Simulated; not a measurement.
Crystal: BaO.

```xyz
2
Lattice="0.0000 2.7500 2.7500 2.7500 0.0000 2.7500 2.7500 2.7500 0.0000" Properties=species:S:1:pos:R:3 pbc="T T T"
Ba    0.0000    0.0000    0.0000
O     2.7500    2.7500    2.7500
```

```yaml
Program: an electronic-structure code
Task: single point
Functional: PBE
Potentials_or_basis: all-electron LAPW, scalar-relativistic
Cutoff: 198 eV (chosen from the basis error)
Basis_error_allowed: 0.001 eV/atom
k_mesh: 8 × 8 × 8
Occupations: fermi-dirac, width 0.05 eV
Spin: no spin polarisation
```

On this cell: pressure 3.0 GPa; largest force zero by symmetry; band gap on the k mesh 1.97 eV, direct.

The same run follows on a disturbed copy (atoms moved at random, drawn with an rms of 0.05 Å):

```xyz
2
Lattice="0.0000 2.7500 2.7500 2.7500 0.0000 2.7500 2.7500 2.7500 0.0000" Properties=species:S:1:pos:R:3 pbc="T T T"
Ba    0.0451   -0.0172   -0.0051
O     2.7759    2.7679    2.7763
```

Task: What does the disturbed cell give?

Result: The energy moves by +0.3 meV/atom; pressure 3.1 GPa; largest force 0.027 eV/Å; band gap on the k mesh 1.98 eV, direct.

Forces on the atoms (eV/Å):
```
Ba  -0.010  0.018  0.016
O    0.010 -0.018 -0.016
```

Caveats: spin-orbit coupling is left out, which moves the levels of the heavy elements.

A k mesh can miss the band edges.

Of two timed runs behind this (PBE single point; inputs of 2 atoms), the shorter took 6.1 s of wall time and the longer 75 s, on one thread of Arm Neoverse V1. Launch command: `dft run input.yaml --threads 1 --pin off --max-ram 3072MiB --backend cpu --events-out ev --progress --plain --runs-dir out`. The hosts were shared, so the times are rough. The program was a development build.
